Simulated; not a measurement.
Crystal: Mg.

```
Mg
1.0
     3.17683    0.00000    0.00000
    -1.58841    2.75121    0.00000
     0.00000    0.00000   10.31886
Mg
4
Direct
  0.66667 0.33333 0.75000
  0.00000 0.00000 0.50000
  0.33333 0.66667 0.25000
  0.00000 0.00000 0.00000
```

Base run:

```yaml
Program: an electronic-structure code
Functional: LDA
Potentials_or_basis: all-electron LAPW, scalar-relativistic
Cutoff: 96 eV (chosen from the basis error)
Basis_error_allowed: 0.002 eV/atom
k_mesh: 10 × 10 × 3
Occupations: fermi-dirac, width 0.05 eV
Spin: no spin polarisation
```

Its results: pressure -1.3 GPa.

Question: The run is repeated on the same cell with these changes: functional from LDA to r2SCAN. What comes out?

Answer: Pressure 0.2 GPa.

Time and hardware: of two timed runs behind this, the shorter needed 3.8 s of wall time and the longer 4.7 s, on 2 threads of Arm Neoverse V1. Shared hosts; development build.
